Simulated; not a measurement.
# Property card for ScTaN2

These are results of DFT PBE, scalar-relativistic, plane waves, PAW, not measurements.

Plane waves to 420 eV, a k mesh through Γ of 10×10×14 on the computed 4-atom cell and Gaussian smearing (0.10 eV); no spin polarisation.

The structure is relaxed at this level of theory with its symmetry kept, and needn't be the ground state of this composition.

Space group Cmmm (No. 65), orthorhombic, a = 5.788 Å, b = 6.645 Å, c = 3.214 Å. Sc is surrounded by 4 N at 2.12 Å, 2 Sc at 3.21 Å, 4 Ta at 3.31 Å and 4 Ta at 3.69 Å; around Ta lie 2 N at 1.94 Å, 4 N at 3.21 Å, 2 Ta at 3.21 Å, 4 Sc at 3.31 Å and 4 Sc at 3.69 Å; around N lie 1 Ta at 1.94 Å and 2 Sc at 2.12 Å.

| Property | Result |
| --- | --- |
| Volume per atom | 15.45 Å³ |
| Formation energy from the elements' standard states (uncorrected) | -0.144 eV/atom |
| Kohn–Sham band gap | none (metal) |
| Density of states at the Fermi level | 1.2 states/eV per cell |
| Orbital (Löwdin) character within 0.5 eV of the Fermi level | N 2p 40 %, Ta 5d 39 %, Sc 3d 11 % |
| Bader charge by site (e) | Sc (1 in the cell) 1.76, Ta (1 in the cell) 1.25, N (2 in the cell) -1.50 |

Spin-orbit coupling is left out, which matters for the bands of heavy elements.

Another cell of ScTaN2 relaxed alike, in P6_3/mmc, lies 1.49 eV/atom lower, so this cell isn't the stable form at this level.

The cell was found from a structure generator's guess, not taken from experiment. Löwdin shares on free-atom orbitals overweight diffuse shells.

Wall time of the runs, where recorded: PBE single point (4 atoms), 81 s; PBE cell relaxation (2 runs, 4 to 8 atoms), 97 s to 2.4 min each. They ran on one thread of Arm Neoverse V2. Launch command: `dft run input.yaml --threads 1 --pin off --max-ram 2560MiB --backend cpu --events-out ev --progress --plain --runs-dir out`. The times give a sense of scale, and aren't a controlled comparison. The hosts were shared, and the program was a development build.
